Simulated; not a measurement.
Input of a run:

File input.yaml:

```yaml
crystal:
  lattice:
    - [4.0641881185, 0.0, 0.0]
    - [-2.0320940593, 3.5196901564, 0.0]
    - [0.0, 0.0, 6.91072704]
  atoms:
    - { symbol: Eu, position: [0.0, 0.0, 0.0], spin: 7.0 }
    - { symbol: Zn, position: [0.3333333333, 0.6666666667, 0.63405857] }
    - { symbol: Zn, position: [0.6666666667, 0.3333333333, 0.36594143] }
    - { symbol: P, position: [0.3333333333, 0.6666666667, 0.27023382] }
    - { symbol: P, position: [0.6666666667, 0.3333333333, 0.72976618] }
hamiltonian:
  xc: pbe
  pseudopotentials: { kind: paw }
magnetization:
  spin_polarized: true
kpoints:
  mp_grid: { grid: [8, 8, 4] }
scf:
  occupations: { method: fermi_dirac, width: 0.05 }
basis:
  ecutwfc: "300 eV"
output:
  forces: true
  stress: true
  eigenvalues: true
```

Potentials or basis: built-in PAW.

Command:

```console
$ dft run input.yaml --threads 2 --pin off --max-ram 5120MiB --backend cpu --events-out ev --progress --plain --runs-dir out
```

**Question.** What does it give for the largest force?

**Answer.** 0.228 eV/Å.

**Question.** What does it give for the band gap on the k mesh?

**Answer.** None (metal or under the smearing width).

**Question.** What does it give for the site moments?

**Answer.** Eu +6.73; Zn +0.00; P -0.02 μB.

**Question.** Estimate the net moment.

**Answer.** 7.00 μB per cell.

Forces in eV/Å, atoms in the order of the input:
```
Eu   0.000  0.000  0.000
Zn   0.000  0.000  0.019
Zn   0.000  0.000 -0.019
P    0.000  0.000 -0.228
P    0.000  0.000  0.228
```

Caveat: spin-orbit coupling is left out, which moves the levels of the heavy elements; a cell with one magnetic atom can't hold antiferromagnetic order, which such compounds often take; without U or exact exchange the f levels are misplaced, which can close gaps and shift moments and volumes; the cutoff lies under the one recommended for these potentials. The state reached can hang on the start; a lower one may exist.

Timing: the PBE single point behind this (5 atoms in its input) took 7.7 s of wall time on 2 threads of Arm Neoverse V2, with a peak memory of 0.47 GiB. The host was shared, so the time is rough. The program was a development build.
